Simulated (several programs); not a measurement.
Zincblende CdSe, relaxed with r2SCAN in the unnamed code, was computed with several methods. It is cubic, F-43m (No. 216); a = 6.136 Å in the conventional setting, 28.87 Å³ an atom. Around Cd lie 4 Se at 2.66 Å; around Se lie 4 Cd at 2.66 Å. Calculated for a static, non-magnetic cell.

```cif
data_structure
_symmetry_space_group_name_H-M 'P 1'
_symmetry_Int_Tables_number 1
_cell_length_a 4.3385
_cell_length_b 4.3385
_cell_length_c 4.3385
_cell_angle_alpha 60.000
_cell_angle_beta 60.000
_cell_angle_gamma 60.000
_cell_volume 57.74
loop_
_atom_site_label
_atom_site_type_symbol
_atom_site_fract_x
_atom_site_fract_y
_atom_site_fract_z
_atom_site_occupancy
Cd1 Cd 0.00000 0.00000 0.00000 1
Se1 Se 0.25000 0.25000 0.25000 1
```

Gaps and times are for a single point on this cell; volume and bulk modulus come from each method's own relaxation or energy curve at fixed shape. Times are rough, from shared hosts (Arm Neoverse V2; NVIDIA H100 80GB HBM3). A dagger marks a closed or tiny gap in a crystal that DFT finds insulating: a failure of the method or a wrong SCF state. PM6 (MOPAC), PM7 (MOPAC), GFN1-xTB (tblite), GFN2-xTB (tblite) treat a cluster of cells at its zone centre, which samples few k points: where these miss a band edge, the gap comes out too large for that reason alone. Gaps from k meshes are read at a limited set of points (mesh, symmetry points, PBE's band edges), so each method's own least gap may be somewhat smaller. Force fields have no electrons; where one was fitted to this phase, its volume and modulus reflect the fit. xTB and the PM methods were fitted mostly to molecules, and can miss a solid's gap by electronvolts. Minimal bases can be far off for gaps. Times of the plane-wave ladder aren't listed, since it ran on unlike processors and cards. GLLB-SC's gap includes the derivative discontinuity. G0W0 is at finite bands, cutoff and mesh. d marks a direct gap, i an indirect one (no mark: not told apart), a dash a value that wasn't computed or didn't pass its checks.

```tsv
method	kind	gap (eV)	own volume (Å³/atom)	bulk modulus (GPa)	atoms computed	processor time
CdTeZnSeHgS0.sw (LAMMPS)	force field	–	27.68	54	2	–
CdTeSe.bop.table (LAMMPS)	force field	–	27.60	56	2	–
light PBE (260 eV and a coarse mesh)	light plane-wave	0.55 d	–	–	2	0.99 s
PM7 (MOPAC)	semi-empirical	4.25	31.30	99	cluster	–
GFN1-xTB (tblite)	tight binding	0.00†	29.72	38	cluster	–
PBE	semilocal	0.56 d	29.74	45	2	–
GFN2-xTB (tblite)	tight binding	2.70	31.15	22	cluster	–
PBE/single zeta (GPAW)	small basis	0.61 d	–	–	2	–
PBE/SZV (CP2K)	small basis	0.79 d	31.39	44	2	–
r2SCAN	semilocal	1.04 d	28.87	52	2	–
PM6 (MOPAC)	semi-empirical	2.36	–	–	cluster	–
GLLB-SC (GPAW)	model potential	1.39	–	–	2	–
PBE/DZVP (CP2K)	small basis	0.55 d	30.22	44	2	–
G0W0@r2SCAN (180 eV screening cutoff)	many-body	1.54	–	–	2	–
G0W0@PBE (210 eV screening cutoff)	many-body	1.12	–	–	2	–
```

**Question.** How far from the measured values lie the methods that can be set against them?

**Answer.**
- Band gap, measured 1.69 eV: light PBE (260 eV and a coarse mesh) -1.14 eV, PM7 (MOPAC) +2.56 eV, GFN1-xTB (tblite) -1.69 eV, PBE -1.13 eV, GFN2-xTB (tblite) +1.01 eV, PBE/single zeta (GPAW) -1.08 eV, PBE/SZV (CP2K) -0.90 eV, r2SCAN -0.65 eV, PM6 (MOPAC) +0.67 eV, GLLB-SC (GPAW) -0.30 eV, PBE/DZVP (CP2K) -1.14 eV, G0W0@r2SCAN (180 eV screening cutoff) -0.15 eV, G0W0@PBE (210 eV screening cutoff) -0.57 eV.
The calculations are for a static lattice; samples hold vibrations, temperature and, in optical gaps, excitons. A measured value is shown where most reports agree with it, and only for the quantities listed. Sources: 1.69 eV (direct gap from (alpha E)^2 extrapolation; 300 K; “Band gap bowing of binary alloys: Experimental results compared to theoretical tight-binding supercell calculations for CdZnSe”; gap extrapolated from the absorption edge of an epitaxial film on GaAs; 2010; arxiv:1007.2297).

The runs are scalar-relativistic, without spin-orbit coupling.
